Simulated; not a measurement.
The system is CuO.

```
Cu O
1.0
     0.00000    2.11656    2.11656
     2.11656    0.00000    2.11656
     2.11656    2.11656    0.00000
Cu O
1 1
Direct
  0.02950 0.02810 0.90803
  0.47050 0.47190 0.59197
```

The cell comes from a database or a generator and needn't be the stable form of this composition.

Base run:

```yaml
Program: an electronic-structure code
Functional: PBE
Potentials_or_basis: built-in PAW
Cutoff: 300 eV
Density_cutoff: 1200 eV
k_mesh: 11 × 11 × 11
Occupations: fermi-dirac, width 0.05 eV
Spin: no spin polarisation
```

Its results: band gap on the k mesh none (metal or under the smearing width); pressure 17.8 GPa; largest force 0.841 eV/Å.

**Question.** The run is repeated on the same cell with these changes: cutoff from 300 eV to 420 eV (not typed: the program's choice for these potentials); k mesh from 11 × 11 × 11 to 4 × 4 × 4. What comes out?

**Answer.** Band gap on the k mesh none (metal or under the smearing width); pressure 18.5 GPa; largest force 0.910 eV/Å.

Caveats: some runs use coarse meshes; so large a pressure means that the cell lies far from this level's equilibrium, or that cutoff or potentials fall short; an odd number of electrons without spin polarisation forces a metal; a magnetic or distorted state may lie lower; the run has no spin polarisation; semilocal functionals often make such compounds metallic where correlation or magnetic order opens a gap, which also shifts bond lengths; the pressure holds a Pulay correction of +44.0 GPa for the finite cutoff (some runs); the cutoff lies under the one recommended for these potentials (some runs).

Cost: of two timed runs behind this (PBE single point; inputs of 2 atoms), the shorter took 0.81 s of wall time and the longer 6.6 s, on 2 threads of Arm Neoverse V1. Launch command: `dft run input.yaml --threads 2 --pin off --max-ram 5632MiB --backend cpu --events-out ev --progress --plain --runs-dir out`. The hosts were shared, so the times are rough. The program was a development build.
